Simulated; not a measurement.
## In2O3: structures and electrostatics

Method: DFT PBE, scalar-relativistic, plane waves, PAW. Settings: cutoff 420 eV, Γ-centred meshes no coarser than 0.19 Å⁻¹ for metals and 0.3 Å⁻¹ for insulators (2π included), Gaussian smearing.

Temperature and zero-point effects are left out. Only the structures computed here compete, so a lower one can exist.   Against the elements the lowest lies at -1.56 eV/atom.

3 of the 5 relaxed structures, chosen for unlike contacts. Contacts of a pair count up to 1.25 times its shortest distance.

```json
{"cell": "A", "type or group": "P6/mmm", "contacts": "In: 5 In + 6 O; O: 4 In", "shortest In–O (Å)": "2.22", "V (Å³/atom)": "16.83", "gap on mesh (eV)": "0.25"}
{"cell": "B", "type or group": "Ia-3", "contacts": "In: 12 In + 6 O; O: 4 In", "shortest In–O (Å)": "2.16", "V (Å³/atom)": "13.61", "gap on mesh (eV)": "0.94"}
{"cell": "C", "type or group": "corundum", "contacts": "In: 7 In + 6 O; O: 4 In", "shortest In–O (Å)": "2.16", "V (Å³/atom)": "13.24", "gap on mesh (eV)": "0.97"}
```

Ewald sums with the formal charges In +3, O -2 on these cells give, over the lowest: B 0.00, C 0.06, A 0.44 eV/atom.

Does density functional theory give the same order, and if not, why?

It gives B (Ia-3) 0, C (corundum) 29, A (P6/mmm) 310 meV/atom. Both put B first.

Timing: 10 of the runs behind this took 20 s to 4.9 min of wall time each (median 58 s), on 1 to 2 threads of various AMD EPYC, Arm Neoverse and Intel Xeon processors (where recorded). Some hosts were shared with other jobs. The program was a development build.
